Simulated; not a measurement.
Crystal: TePt.

```
Pt Te
1.0
     1.98157    1.14406    6.66103
    -1.98157    1.14406    6.66103
     0.00000   -2.28812    6.66103
Pt Te
2 2
Direct
  0.12967 0.12967 0.12967
  0.87033 0.87033 0.87033
  0.40200 0.40200 0.40200
  0.59800 0.59800 0.59800
```

| Item | Value |
| --- | --- |
| Program | unnamed code |
| Task | relaxation of cell and atoms |
| Functional | PBE |
| Dispersion | D3(BJ) |
| Potentials or basis | built-in PAW |
| Cutoff | 420 eV (not typed: the program's choice for these potentials) |
| k mesh | 8 × 8 × 8 |
| Occupations | fermi-dirac, width 0.05 eV |
| Spin | no spin polarisation |

At the start: volume 22.65 Å³/atom.

Problem. How do energy, volume and symmetry change on relaxing?

Solution. It ends after 7 steps and the volume is 22.30 Å³/atom (-1.5 %); space group R-3m (No. 166, to 0.05 Å).

The path:
| step | energy change (eV) | largest force (eV/Å) | volume (Å³) |
| --- | --- | --- | --- |
| 1 | 0.0000 | 0.3876 | 90.60 |
| 2 | -0.0202 | 0.0861 | 89.78 |
| 3 | -0.0219 | 0.0810 | 89.33 |
| 4 | -0.0226 | 0.0175 | 89.49 |
| 5 | -0.0230 | 0.0311 | 89.25 |
| 6 | -0.0231 | 0.0022 | 89.20 |
| 7 | -0.0227 | 0.0021 | 89.20 |

Final structure:
```
CELL_PARAMETERS angstrom
1.98555 1.14636 6.53179
-1.98555 1.14636 6.53179
0.00000 -2.29272 6.53179
ATOMIC_POSITIONS crystal
Pt 0.12915 0.12915 0.12915
Pt 0.87085 0.87085 0.87085
Te 0.39913 0.39913 0.39913
Te 0.60087 0.60087 0.60087
```

Caveat: the plane-wave basis is chosen anew once the cell has moved, so the energies of steps on either side of that aren't comparable; pairwise dispersion overbinds metals, which lowers pressure and volume.

Cost: a run of the PBE+D3(BJ) cell relaxation behind this (4 atoms in its input) took 16 s of wall time on 2 threads of AMD EPYC 9R45 (Zen 5), with a peak memory of 0.55 GiB. Launch command: `dft run input.yaml --threads 2 --pin off --max-ram 5632MiB --backend cpu --events-out ev --progress --plain --runs-dir out`. The host was shared, so the time is rough. The program was a development build.
